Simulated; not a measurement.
The system is NiS.

```
CELL_PARAMETERS angstrom
3.42500 0.00000 0.00000
-1.71250 2.96614 0.00000
0.00000 0.00000 5.34000
ATOMIC_POSITIONS crystal
Ni 0.00000 0.00000 0.50000
Ni 0.00000 0.00000 0.00000
S 0.66667 0.33333 0.75000
S 0.33333 0.66667 0.25000
```

Below is the output of the program for this cell. Logs are shortened: lines on timing, memory, paths and dates and some standing lists are left out, and cuts for length are marked.

```text
Warning: output.stress: scf.convergence.dr2_threshold = 1e-7 eV (the SCF's general default) is looser than the 4e-10 eV advised for a printed stress (1e-10 eV for each atom of the cell: 4). What an SCF threshold leaves in a stress goes as its square root, and in the free energy as the threshold itself, and one threshold admits the most on a small cell: of the crystals measured, under no hybrid functional and no lock of the moments, on runs that ended without the residual-converged pass, on stresses that held no estimate of that error, the worst erred by over 100 MPa in a component at 1e-7 eV an atom and by under 5 at 1e-10. Set scf.convergence.dr2_threshold to 4e-10 eV or tighter. The threshold is an SCF's pass mark: one that does not reach it within its budget of iterations ends unconverged, or closes short of it on a stop that the run arms, and scf.convergence.dr2_threshold's page says what that costs each kind of run
Warning: RAYON_NUM_THREADS=2 ignored (pool sized by the plan → 2); use --threads N
Engine: dft, x86_64-unknown-linux-gnu
Pseudopotentials: kind: paw
Pseudopotential: Ni, paw, valence charge 18, recommended cutoff 420 eV (normal), Ni.paw
Pseudopotential: S, paw, valence charge 6, recommended cutoff 420 eV (normal), S.paw
Functional definition: PBEsol
  exchange = pbesol_x
  correlation = pbesol_c
Crystal: 4 atoms, lattice volume = 54.249 Å³
Basis set: ecut = 420 eV, 1085 PW (Γ), exchange–correlation on 48×48×72 points (8 copies of the dense FFT grid, shifted against one another)
Bands: 31, of which v1, the nominal top of the filled ones, is band 24 counted from 1 (23 counted from 0)
Symmetry: 24 space group operations
Space group: P63/mmc (ITA 194), of the structure as read, at distance tolerance 3.8e-5 Å
Magnetic group: BNS 194.263 (UNI 1493), of the structure as read, at distance tolerance 3.8e-5 Å
k-points: 30 of 256
Non-local potential: Ni, projectors of the file, l = 0: 3, l = 1: 2, l = 2: 3, l = 3: 1
Non-local potential: S, projectors of the file, l = 0: 2, l = 1: 2, l = 2: 2
PAW form: soft (Blöchl's): semilocal exchange-correlation on the pseudo side does not see the compensation charge
PAW frozen core: Ni, regenerated for the run's functional, and the local potential with it (the file was generated under x = pbe(κ = 0.804, μ = 0.2195149727645171), c = pbe(β = 0.06672455060314922))
PAW frozen core: S, regenerated for the run's functional, and the local potential with it (the file was generated under x = pbe(κ = 0.804, μ = 0.2195149727645171), c = pbe(β = 0.06672455060314922))
PAW one-centre angular grid: Ni, 590 points (default); XC on 64 Gauss nodes
[... 31 lines left out ...]
--- Per-component energies (eV) ---
  E_band       = -704.455733
  E_kinetic    = 778.513205
  E_local      = -8966.075451  (includes V_loc(G=0)·N_el)
  E_nonlocal   = 1341.316247
  E_hartree    = 3801.823743
  E_xc         = -359.976429
  E_vxc        = -391.928581  (∫ρ·V_xc dr)
  E_paw        = -4365.719928  (= ΣΔE_a)
  E_vpaw       = -1069.930854  (= ΣTr[D̂ρ^β])
  E_aug_tail   = 0.000898  (compensation charges beyond the density's cutoff)
  E_ewald      = -5611.027025
  E_core_change = 0.518476  (= ΣΔE_core)
  E_smearing   = -0.029116  (= −TS)
  E_closure    = 0.000000  (closes the sum)
  Σ components = -13380.655380   (vs F -13380.655380, Δ=0.00e0)
--- Forces (eV/Å), atoms counted from 1 ---
  atom   1  Ni     0.00000000     0.00000000     0.00000000
  atom   2  Ni     0.00000000     0.00000000    -0.00000000
  atom   3  S      0.00000000    -0.00000000    -0.00000000
  atom   4  S      0.00000000     0.00000000     0.00000000
  max |Σ_I F_I| component: 9.21e-31 eV/Å
--- Stress (GPa, compression-positive) ---
       -3.666973      -0.000000       0.000000
       -0.000000      -3.666973      -0.000000
        0.000000      -0.000000      -6.815593
  P = ⅓ Tr σ = -4.7165 GPa (-47.165 kbar)
--- Band table (eV; the first three rows and the last of 60) ---
  k-point 0 ↑: bands = ["-90.9531", "-90.9487", "-51.5661", "-51.5122", "-51.4749", "-51.4749", "-51.4700", "-51.4700", "-2.9465", "-0.6573", "4.9994", "7.7248", "7.7248", "9.2426", "9.8848", "9.8848", "9.9341", "9.9341", "10.7713", "10.7713", "11.2667", "11.2667", "11.8574", "11.8771", "13.9302", "13.9302", "16.3802", "16.9833", "19.4656", "19.4656", "22.7432"]
  k-point 1 ↑: bands = ["-90.9524", "-90.9494", "-51.5582", "-51.5201", "-51.4742", "-51.4742", "-51.4707", "-51.4707", "-2.7078", "-1.1535", "5.8589", "7.9138", "7.9138", "9.1070", "9.2714", "9.2714", "10.0389", "10.0389", "10.5996", "10.5996", "11.0462", "11.4976", "12.0156", "12.0156", "13.7039", "13.7039", "16.8973", "17.8318", "19.5669", "19.5669", "21.3464"]
  k-point 2 ↑: bands = ["-90.9509", "-90.9509", "-51.5392", "-51.5392", "-51.4724", "-51.4724", "-51.4724", "-51.4724", "-2.0402", "-2.0402", "7.7067", "7.7067", "8.4591", "8.4591", "8.4591", "8.4591", "10.3054", "10.3054", "10.3054", "10.3054", "10.8733", "10.8733", "13.0232", "13.0232", "13.0232", "13.0232", "17.9573", "17.9573", "20.0976", "20.0976", "20.0976"]
  k-point 29 ↓: bands = ["-89.8703", "-89.8703", "-50.4815", "-50.4815", "-50.4255", "-50.4255", "-50.4246", "-50.4246", "-0.2069", "-0.2069", "6.2374", "6.2374", "7.2883", "7.2883", "8.9431", "8.9431", "10.9774", "10.9774", "11.2741", "11.2741", "11.6987", "11.6987", "12.0787", "12.0787", "14.5130", "14.5130", "18.0051", "18.0051", "19.5449", "19.5449", "21.3379"]
```

**Question.** Write the input and the command behind it.

**Answer.** Single point with PBEsol, collinear spin, ferromagnetic start. The files as run (others can give the same):

input.yaml
```yaml
crystal:
  lattice:
    - [3.425, 0.0, 0.0]
    - [-1.7125, 2.966137008, 0.0]
    - [0.0, 0.0, 5.34]
  atoms:
    - { symbol: Ni, position: [0.0, 0.0, 0.5], spin: 1.25 }
    - { symbol: Ni, position: [0.0, 0.0, 0.0], spin: 1.25 }
    - { symbol: S, position: [0.6666666667, 0.3333333333, 0.75] }
    - { symbol: S, position: [0.3333333333, 0.6666666667, 0.25] }
hamiltonian:
  xc: pbesol
  pseudopotentials: { kind: paw }
magnetization:
  spin_polarized: true
  initial_magnetization: 2.5
  spin_locking: { lock_magnetization: hard }
kpoints:
  mp_grid: { grid: [8, 8, 4] }
scf:
  occupations: { method: fermi_dirac, width: 0.05 }
  lower_state_search: "off"
output:
  forces: true
  stress: true
  eigenvalues: true
```

Potentials or basis: built-in PAW.
Command:
```sh
$ dft run input.yaml --threads 2 --pin off --max-ram 5632MiB --backend cpu --events-out ev --progress --plain --runs-dir out
```

Caveat: the total moment is fixed, so each spin has its own Fermi level; the PAW data sets come from PBE, with cores solved anew for the run's functional, which leaves a small shift of forces and pressure; the thresholds are loose for stress.

Cost: the PBEsol single point behind this (4 atoms in its input) took 0.99 s (wall time) on 2 threads of AMD EPYC 9R45 (Zen 5), with a peak memory of 0.43 GiB. The host was shared with other jobs. The program was a development build.
